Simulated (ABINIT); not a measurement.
The system is TaN.

```
Ta N
1.0
     0.00000    2.21132    2.21132
     2.21132    0.00000    2.21132
     2.21132    2.21132    0.00000
Ta N
1 1
Direct
  0.50000 0.50000 0.50000
  0.00000 0.00000 0.00000
```

The cell comes from a database or a generator and needn't be the stable form of this composition.

Base run:

| Item | Value |
| --- | --- |
| Program | ABINIT 10.8.3 (patched build) |
| Functional | r2SCAN |
| Potentials or basis | JTH PAW PBE v2.0 |
| Cutoff | 844 eV |
| k mesh | 10 × 10 × 10 |
| Occupations | fermi-dirac, width 0.05 eV |
| Spin | no spin polarisation |

Its results: band gap on the k mesh none (metal or under the smearing width); pressure -3.9 GPa.

Problem. The run is repeated on the same cell with these changes: potentials or basis from JTH PAW PBE v2.0 to unnamed-code NC r2SCAN; cutoff from 844 eV to 1497 eV. What comes out?

Solution. Band gap on the k mesh none (metal or under the smearing width); pressure -5.1 GPa.

Caveats: spin-orbit coupling is left out, which moves the levels of the heavy elements; the PAW data sets were made with another functional, which shifts forces and pressure a little (some runs).

Run times: of two timed runs behind this (r2SCAN band structure; inputs of 2 atoms), the shorter took 55 s of wall time and the longer 4.2 min, on 4 MPI ranks of Intel Xeon 6975P-C (Granite Rapids). Launch command: `mpirun --bind-to none -np 4 abinit run.abi > log 2>&1`. The hosts were shared with other jobs.
